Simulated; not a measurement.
# ScCd: pressure against volume, part 2 of 2

How stiff is ScCd, and at what volume does the pressure vanish? The cell is scaled evenly, atoms carried along, and solved with LAPW, PAW and all-electron datasets made for the crystal.

DFT r²SCAN; a Materials Project cell. «Crystal datasets» are all-electron PAW datasets made for this crystal.

### 7 Volume × 1.025, LAPW

The input, input.yaml:

```yaml
crystal:
  lattice:
    - [3.5553995198, 0.0, 0.0]
    - [0.0, 3.5553995198, 0.0]
    - [0.0, 0.0, 3.5553995198]
  atoms:
    - { symbol: Sc, position: [0.5, 0.5, 0.5] }
    - { symbol: Cd, position: [0.0, 0.0, 0.0] }
kpoints:
  mp_grid: { grid: [9, 9, 9] }
scf:
  occupations: { method: fermi_dirac, width: 0.05 }
hamiltonian:
  xc: r2scan
  pseudopotentials: { kind: all_electron, lapw: { basis_error: 0.0005 } }
output:
  forces: true
  stress: true
  eigenvalues: true
```

What it wrote, cut to the lines that bear on the results:

```text
LAPW: plane waves up to 7.440 Å⁻¹, error target 5.0e-4 eV per atom; small_component_spin mean_spin; Sc in spheres of 1.504 Å, 11 of its electrons in bands, Dirac shells []; Cd in spheres of 1.575 Å, 20 of its electrons in bands, Dirac shells []
[...]
Pseudopotentials: kind: all_electron
Pseudopotential: Sc, LAPW, valence charge 11, Koelling and Harmon's equation, gaussian nucleus
Pseudopotential: Cd, LAPW, valence charge 20, Koelling and Harmon's equation, gaussian nucleus
Functional definition: r2SCAN
[...]
Crystal: 2 atoms, lattice volume = 44.943 Å³
Basis set: ecut = 210.88325509958568 eV, 305 PW (Γ), exchange–correlation at level 3
Bands: 20, of which v1, the nominal top of the filled ones, is band 16 counted from 1 (15 counted from 0)
Symmetry: 48 space group operations
Space group: Pm-3m (ITA 221), of the structure as read, at distance tolerance 3.6e-5 Å
k-points: 35 of 729
[...]
SCF iter  10: F=-173058.463306 eV  HF=-173058.463306 eV  |F-HF|=1.43e-9  |Δ(HF+E_count)|=   2.68e-9  Δρ=2.28e-6  dr2=2.77e-9  dr2_τ=2.21e-9  ethr=2.08e-10  ⟨swp⟩=2.8  Hψ=2108  notcnv=0
[...]
SCF converged after 10 iterations
Free energy (F): -173058.463306 eV
[...]
E sigma→0 (E₀):  -173058.456366 eV
Entropy (-TS):   -0.013880 eV (-6.940 meV/atom)
Fermi energy:    12.922199 eV
[...]
--- Forces (eV/Å), atoms counted from 1 ---
  atom   1  Sc     0.00000000    -0.00000000    -0.00000000
  atom   2  Cd    -0.00000000    -0.00000000     0.00000000
[...]
--- Stress (GPa, compression-positive) ---
       -1.911259       0.000000       0.000000
        0.000000      -1.911259       0.000000
        0.000000       0.000000      -1.911259
  P = ⅓ Tr σ = -1.9113 GPa (-19.113 kbar)
--- Band table (eV; the first three rows and the last of 35) ---
  k-point 0: bands = ["-92.6551", "-52.7644", "-52.7644", "-52.7644", "-39.4251", "-16.9994", "-16.9994", "-16.9994", "3.6900", "3.6900", "4.1250", "4.1250", "4.1250", "5.2414", "13.1445", "13.1445", "15.4204", "15.4204", "15.4204", "17.9699"]
[...]
```

Run time: 4 s. Hardware: 1 thread, shared host.

This run gives: pressure -1.91 GPa; no gap.

### 8 Volume × 1.025, PAW

input.yaml, as its differences from that of step 7:

```diff
@@ -14,3 +14,3 @@
   xc: r2scan
-  pseudopotentials: { kind: all_electron, lapw: { basis_error: 0.0005 } }
+  pseudopotentials: { kind: paw }
 output:
@@ -19 +19,2 @@
   eigenvalues: true
+  efg: { contact_densities: true }
```

What it wrote, cut to the lines that bear on the results:

```text
Cd: output.efg is read without spin–orbit coupling, which moves field gradients at and beside such atoms by some per cent and up to a factor of two; PAW files take it under magnetization.noncollinear and magnetization.spin_orbit
[...]
[... 4 set-up lines as earlier in the session ...]
[...]
Crystal: 2 atoms, lattice volume = 44.943 Å³
Basis set: ecut = 500 eV, 1189 PW (Γ), exchange–correlation on 108×108×108 points (64 copies of the dense FFT grid, shifted against one another)
Bands: 20, of which v1, the nominal top of the filled ones, is band 16 counted from 1 (15 counted from 0)
[... 2 set-up lines as earlier in the session ...]
[...]
  atom   2  Cd     0.00000000    -0.00000000    -0.00000000
[...]
--- Stress (GPa, compression-positive) ---
       -1.925138      -0.000000       0.000000
       -0.000000      -1.925138       0.000000
        0.000000       0.000000      -1.925138
  P = ⅓ Tr σ = -1.9251 GPa (-19.251 kbar)
--- PAW observables at the nuclei: V_zz in 10²¹ V/m², potentials from the cell's mean, atoms counted from 1 ---
  atom   1  Sc V_zz =    +0.000000   η = 0.0000   by run symmetry: forbidden
            electrostatic potential = -2369.977295 V   contact ρ = 48500.994498 e/Å³
  atom   2  Cd V_zz =    +0.000000   η = 0.0000   by run symmetry: forbidden
            electrostatic potential = -7707.817822 V   contact ρ = 1035281.720641 e/Å³
--- Band table (eV; the first three rows and the last of 35) ---
  k-point 0: bands = ["-93.3504", "-53.4623", "-53.4623", "-53.4623", "-40.1306", "-17.7057", "-17.7057", "-17.7057", "2.9806", "2.9806", "3.4162", "3.4162", "3.4162", "4.5282", "12.4314", "12.4314", "14.7056", "14.7056", "14.7056", "17.2558"]
[...]
```

Wall time 2.5 s (1 thread, shared host).

Result: pressure -1.93 GPa; no gap.

### 9 Volume × 1.05, LAPW

The input, input.yaml:

```yaml
crystal:
  lattice:
    - [3.5840733349, 0.0, 0.0]
    - [0.0, 3.5840733349, 0.0]
    - [0.0, 0.0, 3.5840733349]
  atoms:
    - { symbol: Sc, position: [0.5, 0.5, 0.5] }
    - { symbol: Cd, position: [0.0, 0.0, 0.0] }
kpoints:
  mp_grid: { grid: [9, 9, 9] }
scf:
  occupations: { method: fermi_dirac, width: 0.05 }
hamiltonian:
  xc: r2scan
  pseudopotentials: { kind: all_electron, lapw: { basis_error: 0.0005 } }
output:
  forces: true
  stress: true
  eigenvalues: true
```

What it wrote, cut to the lines that bear on the results:

```text
LAPW: plane waves up to 7.372 Å⁻¹, error target 5.0e-4 eV per atom; small_component_spin mean_spin; Sc in spheres of 1.517 Å, 11 of its electrons in bands, Dirac shells []; Cd in spheres of 1.587 Å, 20 of its electrons in bands, Dirac shells []
[...]
[... 4 set-up lines as earlier in the session ...]
[...]
Crystal: 2 atoms, lattice volume = 46.040 Å³
Basis set: ecut = 207.08547420991198 eV, 305 PW (Γ), exchange–correlation at level 3
Bands: 20, of which v1, the nominal top of the filled ones, is band 16 counted from 1 (15 counted from 0)
[... 2 set-up lines as earlier in the session ...]
k-points: 35 of 729
[...]
SCF iter  10: F=-173058.445098 eV  HF=-173058.445098 eV  |F-HF|=1.54e-9  |Δ(HF+E_count)|=   1.05e-8  Δρ=2.34e-6  dr2=3.17e-9  dr2_τ=1.47e-9  ethr=2.32e-10  ⟨swp⟩=2.8  Hψ=2110  notcnv=0
[...]
SCF converged after 10 iterations
Free energy (F): -173058.445098 eV
[...]
E sigma→0 (E₀):  -173058.438025 eV
Entropy (-TS):   -0.014147 eV (-7.074 meV/atom)
Fermi energy:    12.548855 eV
[...]
--- Forces (eV/Å), atoms counted from 1 ---
  atom   1  Sc    -0.00000000     0.00000000    -0.00000000
  atom   2  Cd    -0.00000000     0.00000000     0.00000000
[...]
--- Stress (GPa, compression-positive) ---
       -3.379942      -0.000000       0.000000
       -0.000000      -3.379942       0.000000
        0.000000       0.000000      -3.379942
  P = ⅓ Tr σ = -3.3799 GPa (-33.799 kbar)
--- Band table (eV; the first three rows and the last of 35) ---
  k-point 0: bands = ["-92.9966", "-53.1067", "-53.1067", "-53.1067", "-39.8645", "-17.4373", "-17.4373", "-17.4373", "3.3751", "3.3751", "3.7826", "3.7826", "3.7826", "4.9763", "12.7656", "12.7656", "14.9723", "14.9723", "14.9723", "17.4998"]
[...]
```

Run time: 4.2 s. Hardware: 1 thread, shared host.

In short: pressure -3.38 GPa; no gap.

### 10 Volume × 1.05, PAW

input.yaml, as its differences from that of step 9:

```diff
@@ -14,3 +14,3 @@
   xc: r2scan
-  pseudopotentials: { kind: all_electron, lapw: { basis_error: 0.0005 } }
+  pseudopotentials: { kind: paw }
 output:
@@ -19 +19,2 @@
   eigenvalues: true
+  efg: { contact_densities: true }
```

What it wrote, cut to the lines that bear on the results:

```text
Cd: output.efg is read without spin–orbit coupling, which moves field gradients at and beside such atoms by some per cent and up to a factor of two; PAW files take it under magnetization.noncollinear and magnetization.spin_orbit
[...]
[... 4 set-up lines as earlier in the session ...]
[...]
Crystal: 2 atoms, lattice volume = 46.040 Å³
Basis set: ecut = 500 eV, 1189 PW (Γ), exchange–correlation on 108×108×108 points (64 copies of the dense FFT grid, shifted against one another)
Bands: 20, of which v1, the nominal top of the filled ones, is band 16 counted from 1 (15 counted from 0)
[... 2 set-up lines as earlier in the session ...]
[...]
  atom   2  Cd     0.00000000     0.00000000     0.00000000
[...]
--- Stress (GPa, compression-positive) ---
       -3.392102      -0.000000       0.000000
       -0.000000      -3.392102       0.000000
        0.000000       0.000000      -3.392102
  P = ⅓ Tr σ = -3.3921 GPa (-33.921 kbar)
--- PAW observables at the nuclei: V_zz in 10²¹ V/m², potentials from the cell's mean, atoms counted from 1 ---
  atom   1  Sc V_zz =    +0.000000   η = 0.0000   by run symmetry: forbidden
            electrostatic potential = -2369.512919 V   contact ρ = 48500.885507 e/Å³
  atom   2  Cd V_zz =    +0.000000   η = 0.0000   by run symmetry: forbidden
            electrostatic potential = -7707.466347 V   contact ρ = 1035279.994836 e/Å³
--- Band table (eV; the first three rows and the last of 35) ---
  k-point 0: bands = ["-93.6752", "-53.7879", "-53.7879", "-53.7879", "-40.5531", "-18.1266", "-18.1266", "-18.1266", "2.6824", "2.6824", "3.0905", "3.0905", "3.0905", "4.2800", "12.0695", "12.0695", "14.2745", "14.2745", "14.2745", "16.8027"]
[...]
```

Run time: 2.5 s. Hardware: 1 thread, shared host.

Result: pressure -3.39 GPa; no gap.

### 11 Volume × 1.05, crystal datasets

input.yaml, as its differences from that of step 10:

```diff
@@ -14,3 +14,3 @@
   xc: r2scan
-  pseudopotentials: { kind: paw }
+  pseudopotentials: { kind: all_electron, datasets: crystal }
 output:
```

What it wrote, cut to the lines that bear on the results:

```text
[...]
band count auto-derived: 21 (N_el = 31.0; filled up to band 16; 20 by the electrons, moments and atoms)
Cd: output.efg is read without spin–orbit coupling, which moves field gradients at and beside such atoms by some per cent and up to a factor of two; PAW files take it under magnetization.noncollinear and magnetization.spin_orbit
[...]
[... 1 set-up line as earlier in the session ...]
Pseudopotential: Sc, paw, valence charge 11, recommended cutoff 240 eV (normal), Koelling and Harmon's equation, gaussian nucleus
Pseudopotential: Cd, paw, valence charge 20, recommended cutoff 240 eV (normal), Koelling and Harmon's equation, gaussian nucleus
[... 1 set-up line as earlier in the session ...]
[...]
Crystal: 2 atoms, lattice volume = 46.040 Å³
Basis set: ecut = 240 eV, 389 PW (Γ), exchange–correlation on 72×72×72 points (27 copies of the dense FFT grid, shifted against one another)
[...]
  atom   1  Sc     0.00000000     0.00000000     0.00000000
  atom   2  Cd    -0.00000000     0.00000000    -0.00000000
[...]
--- Stress (GPa, compression-positive) ---
       -3.370590       0.000000       0.000000
        0.000000      -3.370590       0.000000
        0.000000       0.000000      -3.370590
  P = ⅓ Tr σ = -3.3706 GPa (-33.706 kbar)
--- PAW observables at the nuclei: V_zz in 10²¹ V/m², potentials from the cell's mean, atoms counted from 1 ---
  atom   1  Sc V_zz =    +0.000000   η = 0.0000   by run symmetry: forbidden
            electrostatic potential = -2370.247950 V   contact ρ = 48526.606988 e/Å³
  atom   2  Cd V_zz =    -0.000000   η = 0.0000   by run symmetry: forbidden
            electrostatic potential = -7707.987526 V   contact ρ = 1034228.141994 e/Å³
--- Band table (eV; the first three rows and the last of 35) ---
  k-point 0: bands = ["-92.9963", "-53.1064", "-53.1064", "-53.1064", "-39.8647", "-17.4372", "-17.4372", "-17.4372", "3.3752", "3.3752", "3.7829", "3.7829", "3.7829", "4.9768", "12.7661", "12.7661", "14.9724", "14.9724", "14.9724"]
[...]
```

It took 4.8 s on 1 thread, shared host.

In short: pressure -3.37 GPa; no gap.

### 12 The equation of state

The rows at scale 1 come from earlier runs of the unscaled cell with the same settings.

| method | volume (Å³/atom) | F above the lowest (meV/atom) | pressure (GPa) |
| --- | --- | --- | --- |
| LAPW | 20.827 | 11.9 | 3.91 |
| LAPW | 21.375 | 2.4 | 1.70 |
| LAPW | 21.924 | 0.0 | -0.23 |
| LAPW | 22.472 | 3.7 | -1.91 |
| LAPW | 23.020 | 12.8 | -3.38 |
| PAW | 20.827 | 11.8 | 3.89 |
| PAW | 21.375 | 2.4 | 1.68 |
| PAW | 21.924 | 0.0 | -0.24 |
| PAW | 22.472 | 3.8 | -1.93 |
| PAW | 23.020 | 12.9 | -3.39 |
| crystal datasets | 20.827 | – | 3.92 |
| crystal datasets | 21.924 | – | -0.22 |
| crystal datasets | 23.020 | – | -3.37 |

### 13 What came out

This closing draws on all 2 parts.

```
                      quantity           value
     equilibrium volume (LAPW)  21.855 Å³/atom
           bulk modulus (LAPW)          73 GPa
its pressure derivative (LAPW)             4.4
      equilibrium volume (PAW)  21.850 Å³/atom
            bulk modulus (PAW)          73 GPa
 its pressure derivative (PAW)             4.4
```

**Reading.** By LAPW, the pressure vanishes at 21.85 Å³/atom (-0.3 % from the starting cell) and the bulk modulus there is 73 GPa (Birch-Murnaghan, third order). PAW's volume lies -0.02 % and its modulus less than 0.1 % from LAPW's. No thermal or zero-point expansion is included.
